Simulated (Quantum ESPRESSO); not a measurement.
Runs of Quantum ESPRESSO 7.5 on TaSe2. The cell holds a slab with vacuum, 6 atoms: a = 3.437 Å, b = 3.437 Å, c = 24.605 Å, α = 90.00°, β = 90.00°, γ = 120.00°. 

| k mesh | smearing | gap on the mesh (eV) | largest force (eV/Å) | work function (eV) |
| --- | --- | --- | --- | --- |
| 7 × 7 × 1 | methfessel-paxton 0.05 eV | none | 1.24 | 4.62 |
| 7 × 7 × 1 | methfessel-paxton 0.1 eV | none | 1.25 | 4.63 |
| 9 × 9 × 1 | fermi-dirac 0.05 eV | none | 1.25 | (b) |
| 7 × 7 × 1 | methfessel-paxton 0.2 eV | none | 1.25 | 4.63 |
| 7 × 7 × 1 | methfessel-paxton 0.01 eV | none | 1.22 | (a) |

Alike in all rows: task work function; level PBE; potentials or basis PseudoDojo 0.4.1 SR PBE standard; no spin polarisation; cell as given; cutoff (eV) 1170.

Estimate the missing entries.

(a) 4.61; (b) 4.72.

Caveats: the cell's inner coordinates are idealised or old, which leaves forces on the atoms.

A k mesh can miss the band edges, and the runs leave out spin-orbit coupling on Se, Ta.

A gap of «none» marks a metal or a gap under the smearing width.

Not every run made on this cell is shown here.

Cost: 5 timed runs behind this took 3 to 7.8 min of wall time each (median 3.3 min), on 1 to 2 threads or MPI ranks of Arm Neoverse V1. The hosts were shared with other jobs.
